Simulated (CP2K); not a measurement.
# ZrSnTe (P4/nmm) in CP2K: equation of state

How stiff is ZrSnTe in PBEsol, and what volume does it want? The cell is scaled to several volumes.

Program: CP2K 2026.2. These are calculated values, not measurements. Logs are shortened: lines on timing, memory, paths and dates and some standing lists are left out, and cuts for length are marked.

## 1. The crystal as given

The structure is tetragonal, space group P4/nmm (No. 129). The conventional cell has a = 4.097 Å, b = 4.097 Å, c = 8.786 Å, α = 90.00°, β = 90.00°, γ = 90.00°. Te (site symmetry 4mm) is surrounded by 5 Zr at 3.07 to 3.13 Å. Sn (site symmetry -4m2) has 4 Sn at 2.90 Å and 4 Zr at 3.09 Å as nearest neighbours. Zr (site symmetry 4mm) has 5 Te at 3.07 to 3.13 Å and 4 Sn at 3.09 Å as nearest neighbours.

The cell comes from a database or a generator and needn't be the stable form of this composition.

## 2. Single point, PBEsol, 24.58 Å³/atom

zrsnte_eos.inp

```
&GLOBAL
  PROJECT zrsnte_eos
  RUN_TYPE ENERGY_FORCE
  PRINT_LEVEL LOW
&END GLOBAL
&FORCE_EVAL
  METHOD QS
  STRESS_TENSOR ANALYTICAL
  &DFT
    BASIS_SET_FILE_NAME BASIS_MOLOPT_UZH
    POTENTIAL_FILE_NAME POTENTIAL_UZH
    &MGRID
      CUTOFF 450
      REL_CUTOFF 60
      NGRIDS 4
    &END MGRID
    &QS
      METHOD GPW
      EPS_DEFAULT 1.0E-10
    &END QS
    &KPOINTS
      SCHEME MONKHORST-PACK 7 7 3
      GAMMA_CENTERED T
      SYMMETRY T
      SYMMETRY_BACKEND SPGLIB
    &END KPOINTS
    &SCF
      SCF_GUESS ATOMIC
      EPS_SCF 1.0E-6
      MAX_SCF 100
      ADDED_MOS 24
      CHOLESKY OFF
      EPS_EIGVAL 1.0E-7
      &DIAGONALIZATION ON
        ALGORITHM STANDARD
      &END DIAGONALIZATION
      &MIXING ON
        METHOD BROYDEN_MIXING
        ALPHA 0.4
        BETA 1.5
        NBUFFER 8
      &END MIXING
      &SMEAR ON
        METHOD FERMI_DIRAC
        ELECTRONIC_TEMPERATURE [K] 580.226
      &END SMEAR
    &END SCF
    &XC
      &XC_FUNCTIONAL
        &GGA_X_PBE_SOL
        &END GGA_X_PBE_SOL
        &GGA_C_PBE_SOL
        &END GGA_C_PBE_SOL
      &END XC_FUNCTIONAL
    &END XC
    &PRINT
      &KPOINTS ON
      &END KPOINTS
      &MULLIKEN ON
      &END MULLIKEN
      &MO ON
        ENERGIES T
        OCCUPATION_NUMBERS T
        &EACH
          QS_SCF 0
        &END EACH
        ADD_LAST NUMERIC
      &END MO
    &END PRINT
  &END DFT
  &SUBSYS
    &CELL
      A 4.0970792600 0.0000000000 0.0000000000
      B 0.0000000000 4.0970792600 0.0000000000
      C 0.0000000000 0.0000000000 8.7858365800
      PERIODIC XYZ
    &END CELL
    &COORD
      SCALED
      Te  0.0000000000 0.5000000000 0.3805865400
      Te  0.5000000000 0.0000000000 0.6194134600
      Sn  0.5000000000 0.5000000000 0.0000000000
      Sn  0.0000000000 0.0000000000 0.0000000000
      Zr  0.0000000000 0.5000000000 0.7364346300
      Zr  0.5000000000 0.0000000000 0.2635653700
    &END COORD
    &KIND Te
      BASIS_SET TZVP-MOLOPT-PBE-GTH-q6
      POTENTIAL GTH-PBE-q6
    &END KIND
    &KIND Sn
      BASIS_SET TZVP-MOLOPT-PBE-GTH-q4
      POTENTIAL GTH-PBE-q4
    &END KIND
    &KIND Zr
      BASIS_SET TZVP-MOLOPT-PBE-GTH-q12
      POTENTIAL GTH-PBE-q12
    &END KIND
    &PRINT
      &ATOMIC_COORDINATES ON
      &END ATOMIC_COORDINATES
      &CELL ON
      &END CELL
    &END PRINT
  &END SUBSYS
  &PRINT
    &FORCES ON
    &END FORCES
    &STRESS_TENSOR ON
    &END STRESS_TENSOR
  &END PRINT
&END FORCE_EVAL
```

Potentials or basis: POTENTIAL_UZH Te GTH-PBE-q6, Sn GTH-PBE-q4, Zr GTH-PBE-q12; TZVP-MOLOPT-PBE-GTH basis.

Run with:

```console
OMP_NUM_THREADS=1 mpirun -n 3 cp2k.psmp -i zrsnte_eos.inp -o zrsnte_eos.out
```

zrsnte_eos.out:

```text

 CP2K| version string:                                       CP2K version 2026.2
 CP2K| Input file name                                            zrsnte_eos.inp

 GLOBAL| Force Environment number                                              1
 GLOBAL| Basis set file name                                    BASIS_MOLOPT_UZH
 GLOBAL| Potential file name                                       POTENTIAL_UZH
 GLOBAL| MM Potential file name                                     MM_POTENTIAL
 GLOBAL| Coordinate file name                                      __STD_INPUT__
 GLOBAL| Method name                                                        CP2K
 GLOBAL| Project name                                                 zrsnte_eos
 GLOBAL| Run type                                                   ENERGY_FORCE
 GLOBAL| FFT library                                                       FFTW3
 GLOBAL| Diagonalization library                                       ScaLAPACK
 GLOBAL| Cholesky decomposition library                                ScaLAPACK
 GLOBAL| DGEMM library                                                      BLAS
 GLOBAL| Direct generalized diagonalization requested                          F
 GLOBAL| Matrix multiplication library                                 ScaLAPACK
 GLOBAL| Global print level                                                  LOW
 GLOBAL| Total number of message passing processes                             3
 GLOBAL| Number of threads for this process                                    1
 GLOBAL| CPU model name                                            AMD EPYC 7571

 CELL| Volume [angstrom^3]:                                           147.479566
 CELL| Vector a [angstrom]:       4.097     0.000     0.000   |a| =     4.097079
 CELL| Vector b [angstrom]:       0.000     4.097     0.000   |b| =     4.097079
 CELL| Vector c [angstrom]:       0.000     0.000     8.786   |c| =     8.785837
 CELL| Angle (b,c), alpha [degree]:                                    90.000000
 CELL| Angle (a,c), beta  [degree]:                                    90.000000
 CELL| Angle (a,b), gamma [degree]:                                    90.000000
 CELL| Numerically orthorhombic:                                             YES
 CELL| Periodicity                                                           XYZ

 CELL_REF| Volume [angstrom^3]:                                       147.479566
 CELL_REF| Vector a [angstrom     4.097     0.000     0.000   |a| =     4.097079
 CELL_REF| Vector b [angstrom     0.000     4.097     0.000   |b| =     4.097079
 CELL_REF| Vector c [angstrom     0.000     0.000     8.786   |c| =     8.785837
 CELL_REF| Angle (b,c), alpha [degree]:                                90.000000
 CELL_REF| Angle (a,c), beta  [degree]:                                90.000000
 CELL_REF| Angle (a,b), gamma [degree]:                                90.000000
 CELL_REF| Numerically orthorhombic:                                         YES
 CELL_REF| Periodicity                                                       XYZ

[... 8 lines left out ...]
 TOTAL NUMBERS AND MAXIMUM NUMBERS

  Total number of            - Atomic kinds:                                   3
                             - Atoms:                                          6
                             - Shell sets:                                     6
                             - Shells:                                        50
                             - Primitive Cartesian functions:                 30
                             - Cartesian basis functions:                    154
                             - Spherical basis functions:                    138

  Maximum angular momentum of- Orbital basis functions:                        3
                             - Local part of the GTH pseudopotential:          2
                             - Non-local part of the GTH pseudopotential:      4

 MODULE QUICKSTEP: ATOMIC COORDINATES IN ANGSTROM

   Atom Kind Element         X             Y             Z       Z(eff)     Mass
      1    1 Te   52      0.000000      2.048540      3.343771   6.0000 127.6000
      2    1 Te   52      2.048540      0.000000      5.442065   6.0000 127.6000
      3    2 Sn   50      2.048540      2.048540      0.000000   4.0000 118.7100
      4    2 Sn   50      0.000000      0.000000      0.000000   4.0000 118.7100
      5    3 Zr   40      0.000000      2.048540      6.470194  12.0000  91.2240
      6    3 Zr   40      2.048540      0.000000      2.315642  12.0000  91.2240

 SCF PARAMETERS         Density guess:                                    ATOMIC
                        --------------------------------------------------------
                        max_scf:                                             100
                        max_scf_history:                                       0
                        max_diis:                                              4
[... 5 lines left out ...]
                        --------------------------------------------------------
                        level_shift [a.u.]:                             0.000000
                        added MOs                                        24    0
                        --------------------------------------------------------
[... 24 lines left out ...]
 BRILLOUIN|     2           0.02721       -0.42857       -0.42857        0.00000
 BRILLOUIN|     3           0.10884       -0.42857       -0.28571       -0.33333
 BRILLOUIN|     4           0.05442       -0.42857       -0.28571        0.00000
 BRILLOUIN|     5           0.10884       -0.42857       -0.14286       -0.33333
 BRILLOUIN|     6           0.05442       -0.42857       -0.14286        0.00000
[... 12 lines left out ...]
 BRILLOUIN|    19           0.01361        0.00000        0.00000       -0.33333
 BRILLOUIN|    20           0.00680        0.00000        0.00000        0.00000
 *******************************************************************************

 Extrapolation method: initial_guess

 Number of electrons:                                                         44
 Number of occupied orbitals:                                                 22
 Number of molecular orbitals:                                                46

 Number of orbital functions:                                                138
 Number of independent orbital functions:                                    138

 SCF WAVEFUNCTION OPTIMIZATION

  Step     Update method      Time    Convergence         Total energy    Change
  ------------------------------------------------------------------------------
     1 NoMix/Diag. 0.40E+00    3.3     1.15211721      -117.3732356343 -1.17E+02
     2 Broy./Diag. 0.40E+00    3.5     0.02002832      -117.6882391893 -3.15E-01
     3 Broy./Diag. 0.40E+00    3.2     0.04107721      -116.9534435412  7.35E-01
     4 Broy./Diag. 0.40E+00    3.0     0.01753864      -116.5305525409  4.23E-01
     5 Broy./Diag. 0.40E+00    3.0     0.00262286      -116.5800209471 -4.95E-02
     6 Broy./Diag. 0.40E+00    3.0     0.00215450      -116.5692903868  1.07E-02
     7 Broy./Diag. 0.40E+00    2.9     0.00031396      -116.5709234772 -1.63E-03
     8 Broy./Diag. 0.40E+00    3.2     0.00051638      -116.5720499270 -1.13E-03
     9 Broy./Diag. 0.40E+00    3.2     0.00003772      -116.5741005235 -2.05E-03
    10 Broy./Diag. 0.40E+00    3.1     0.00003486      -116.5747863045 -6.86E-04
    11 Broy./Diag. 0.40E+00    3.1     0.00000714      -116.5749366000 -1.50E-04
    12 Broy./Diag. 0.40E+00    3.3     0.00000256      -116.5749321132  4.49E-06
    13 Broy./Diag. 0.40E+00    3.9     0.00000079      -116.5749085365  2.36E-05

  *** SCF run converged in    13 steps ***

  Electronic density on regular grids:        -44.0000000000        0.0000000000
  Core density on regular grids:               43.9999999914       -0.0000000086
  Total charge density on r-space grids:       -0.0000000086
  Total charge density g-space grids:          -0.0000000086

  Overlap energy of the core charge distribution:               0.00000000183562
  Self energy of the core charge distribution:               -220.58443268128678
  Core Hamiltonian energy:                                     48.13344787738576
  Hartree energy:                                              73.31792553890510
  Exchange-correlation energy:                                -17.44153567673451
  Electronic entropic energy:                                  -0.00031359493530
  Fermi energy:                                                 0.31343117308585

  Total energy:                                              -116.57490853649112
  Total energy (extrapolated to T->0):                       -116.57475173902347

 MO| EIGENVALUES AND OCCUPATION NUMBERS FOR K POINT 1
 MO|
 MO|  Index      Eigenvalue [a.u.]        Eigenvalue [eV]             Occupation
 MO|      1              -1.506126             -40.983773               2.000000
 MO|      2              -1.506126             -40.983766               2.000000
 MO|      3              -0.703480             -19.142665               2.000000
 MO|      4              -0.703465             -19.142245               2.000000
 MO|      5              -0.703404             -19.140603               2.000000
 MO|      6              -0.703387             -19.140139               2.000000
[... 38 lines left out ...]
 MO|     45               0.769457              20.937991               0.000000
 MO|     46               0.793977              21.605222               0.000000
 MO| Sum:                                                              44.000000
 MO| E(Fermi):            0.313431 a.u.          8.528896 eV
 MO| Band gap:            0.122665 a.u.          3.337889 eV

 MO| EIGENVALUES AND OCCUPATION NUMBERS FOR K POINT 2
 MO|
 MO|  Index      Eigenvalue [a.u.]        Eigenvalue [eV]             Occupation
 MO|      1              -1.506126             -40.983776               2.000000
 MO|      2              -1.506126             -40.983762               2.000000
 MO|      3              -0.703488             -19.142892               2.000000
 MO|      4              -0.703478             -19.142597               2.000000
 MO|      5              -0.703395             -19.140350               2.000000
 MO|      6              -0.703374             -19.139787               2.000000
[... 662 lines left out ...]
 MO|     45               0.719541              19.579696               0.000000
 MO|     46               0.764432              20.801263               0.000000
 MO| Sum:                                                              44.005447
 MO| E(Fermi):            0.313431 a.u.          8.528896 eV

 [... the levels of further k-points ...]

 !-----------------------------------------------------------------------------!
                     Mulliken Population Analysis

 #  Atom  Element  Kind  Atomic population                           Net charge
       1     Te       1          5.948445                              0.051555
       2     Te       1          5.948443                              0.051557
       3     Sn       2          3.842830                              0.157170
       4     Sn       2          3.842830                              0.157170
       5     Zr       3         12.208726                             -0.208726
       6     Zr       3         12.208727                             -0.208727
 # Total charge                             44.000000                 -0.000000

 !-----------------------------------------------------------------------------!

 ENERGY| Total FORCE_EVAL ( QS ) energy [hartree]           -116.574892223354922

 FORCES| Atomic forces [hartree/bohr]
 FORCES|   Atom     x               y               z               |f|
 FORCES|      1 -2.72955563E-12 -2.69919598E-12  1.47937028E-03   1.47937028E-03
 FORCES|      2 -2.75371049E-12 -2.75587251E-12 -1.47938359E-03   1.47938359E-03
 FORCES|      3  1.03776409E-11  2.82905751E-12  1.02237129E-08   1.02237185E-08
 FORCES|      4  3.10193352E-12  1.06751771E-11  6.61182698E-09   6.61183632E-09
 FORCES|      5  3.54757306E-11  3.54870909E-11 -2.29968035E-03   2.29968035E-03
 FORCES|      6  3.55061242E-11  3.54576871E-11  2.29967679E-03   2.29967679E-03
 FORCES| Sum     7.89781631E-11  7.89939441E-11 -4.53057830E-11
 FORCES| Total atomic force                                       1.20541310E-10

 STRESS| Analytical stress tensor [bar]
 STRESS|                        x                   y                   z
 STRESS|      x       -2.90219666767E+03   9.98416286002E-06   7.95206427542E-06
 STRESS|      y        9.98416286002E-06  -2.90223306179E+03   7.94544949493E-06
 STRESS|      z        7.95206427542E-06   7.94544949493E-06  -5.69606475635E+03
 STRESS| 1/3 Trace                                            -3.83349816194E+03
 STRESS| Determinant                                          -4.79771054168E+10

 STRESS| Eigenvectors and eigenvalues of the analytical stress tensor [bar]
 STRESS|                        1                   2                   3
 STRESS| Eigenvalues  -5.69606475635E+03  -2.90223306179E+03  -2.90219666767E+03
 STRESS|      x          -0.000000002846     -0.000274334500      0.999999962370
 STRESS|      y          -0.000000002844      0.999999962370      0.000274334500
 STRESS|      z           1.000000000000      0.000000002843      0.000000002847
```

Run time: 55 s. Hardware: 3 MPI ranks of AMD EPYC, shared host.

What came out:

- Free energy: -3172.1641 eV
- Pressure: -0.4 GPa
- Largest force: 0.118 eV/Å
- Band gap on the k mesh: 0.11 eV, indirect (least direct gap 0.38 eV)
- Mulliken charges: Te +0.05; Sn +0.16; Zr -0.21 e

Caveat: Mulliken charges move with the basis; with these potentials and basis sets, volumes of gold and of layered tellurides can stand 1.5 % and more from those of plane-wave programs; the potentials were made for another functional, which shifts forces and pressure; spin-orbit coupling is left out, which moves the levels of the heavy elements; an odd mesh through Γ misses points on the zone boundary, where band edges often lie; the basis of atomic orbitals isn't converged, which shifts pressures, moduli and gaps.

(Part 1 of 2 ends here.)
